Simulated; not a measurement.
GaN: bowing of the gap in an alloy

GaN, P6_3mc, a = 3.218 Å, c = 5.243 Å. The program: PBE, PAW, 420 eV, Γ-centred 6×6×6 mesh on 16 atoms, Gaussian smearing 0.02 eV; no spin polarisation. Al replaces Ga on a share x of its sites in ordered cells of 16 atoms, relaxed within their symmetry; both ends keep this structure, and each row is the order of lowest energy at that x. The gap is read at the mesh points alone.

| x | gap (eV) |
| --- | --- |
| 0.000 | 1.710 |
| 0.250 | 2.288 |
| 0.500 | 2.810 |
| 0.750 | ? |
| 0.875 | 3.685 |
| 1.000 | 4.035 |

Task: Fit E(x) = (1 − x)E(0) + xE(1) − b x(1 − x) to the other rows and predict the missing gap.

Result: With w = x(1 − x) and the drop under the straight line: x = 0.250, w = 0.1875, drop 0.003 eV; x = 0.500, w = 0.2500, drop 0.062 eV; x = 0.875, w = 0.1094, drop 0.059 eV. Σ w·drop / Σ w² gives b = 0.2073 eV. At x = 0.750 the line stands at 3.454 eV and the form gives 3.415 eV. The run gave 3.392 eV, so the fit is 0.023 eV too high, within the rms miss on the fitted rows (0.030 eV). These are small ordered cells, whose bowing can differ much from a random alloy's.

Semilocal functionals give gaps under the measured ones; changes of the gap mostly carry over better.

Cost: 7 runs of about 35 core-minutes in all, on Arm Neoverse V1 (shared hosts).

The gap widens at every step from GaN to AlN, mainly because the conduction-band edge has strong cation s character. The Ga 4s level lies deeper than Al 3s, since the filled 3d shell screens the nuclear charge incompletely. Repulsion between Ga 3d and N 2p states also raises the valence edge in GaN, and this is lost as Al replaces Ga.

The departure from linearity is small but not parabolic. The drop is only 0.003 eV at x = 0.250, yet at x = 0.875 it nearly equals that at x = 0.500, although the weight w is less than half as large. A single b therefore averages over a bowing that is stronger on the Al-rich side, and the close prediction at x = 0.750 doesn't validate the quadratic form. Minority Ga atoms probably pull the conduction edge down in an Al-rich host, where their deeper s levels attract the edge state. The cation arrangement changes along with composition, however, so these rows can't separate that effect from ordering.
